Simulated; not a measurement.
Level of theory: DFT, LDA, PAW with the program's default frozen-core files, scalar-relativistic.

Fixed geometries (conventional cell, sites, source; prototypes and MP cells may be hypothetical) and settings:

BiTe: Fm-3m, a = 6.47 Å, b = 6.47 Å, c = 6.47 Å, α = 90.00°, β = 90.00°, γ = 90.00°; Bi 4a (0.000 0.000 0.000), Te 4b (0.500 0.000 0.000); COD 9008604, reported; 10×10×10 k mesh, smearing 0.08 eV, no spin
SnTe: Fm-3m, a = 6.31 Å, b = 6.31 Å, c = 6.31 Å, α = 90.00°, β = 90.00°, γ = 90.00°; Sn 4a (0.000 0.000 0.000), Te 4b (0.500 0.000 0.000); COD 9008726, reported; 11×11×11 k mesh, smearing 0.08 eV, no spin
HgTe: Fm-3m, a = 5.84 Å, b = 5.84 Å, c = 5.84 Å, α = 90.00°, β = 90.00°, γ = 90.00°; Hg 4a (0.000 0.000 0.000), Te 4b (0.500 0.000 0.000); COD 1538296, reported; 10×10×10 k mesh, smearing 0.08 eV, no spin
LaTe: Fm-3m, a = 6.42 Å, b = 6.42 Å, c = 6.42 Å, α = 90.00°, β = 90.00°, γ = 90.00°; La 4a (0.000 0.000 0.000), Te 4b (0.500 0.000 0.000); COD 1537884, reported; 10×10×10 k mesh, smearing 0.08 eV, no spin

Semilocal functionals give too small gaps and can close them; gaps under 0.4 eV may also close off the mesh.

Spin–orbit coupling is left out, though it moves levels of the heavy atoms by tenths of an eV or more.

The table gives the Bader charge on Te.

```
    compound   charge      gap
BiTe (Fm-3m)        ?     none
SnTe (Fm-3m)  -0.59 e  0.08 eV
HgTe (Fm-3m)  +0.02 e     none
LaTe (Fm-3m)        ?     none
```

Question: Give the missing entry: row "BiTe (Fm-3m)", column "charge".

Answer: -0.38 e.

Question: What belongs in the row "LaTe (Fm-3m)", column "charge"?

Answer: -1.35 e.

Timing: 4 timed runs behind this (inputs of 2 atoms) took 11 to 18 s of wall time each, on one thread of various Arm Neoverse and Intel Xeon processors. Launch command: `dft run input.yaml --threads 1 --pin off --max-ram 3072MiB --backend cpu --events-out ev --progress --plain --runs-dir out`. The hosts were shared, so the times are rough. The program was a development build.
